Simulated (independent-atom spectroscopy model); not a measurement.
**Pr₃Tl: neutron scattering length density**

Material: Pr₃Tl, density 8.663 g/cm³ (from a cell in the Crystallography Open Database). Calculated from tabulated bound coherent scattering lengths (real part) and cross sections, with absorption scaled as 1/v; nuclear scattering only.

Wavelength 1.798 Å.

```
Scattering length density                                : 1.87 × 10⁻⁶ Å⁻²
Critical q                                               : 0.00970 Å⁻¹
Absorption coefficient                                   : 0.316 cm⁻¹
Incoherent coefficient                                   : 0.00212 cm⁻¹
N × coherent cross section (no crystal structure)        : 0.146 cm⁻¹
1/e length, absorption and incoherent                    : 31.5 mm
X-ray scattering length density at Cu Kα (rₑNΣf₁, Henke) : 57.8 × 10⁻⁶ Å⁻²
```
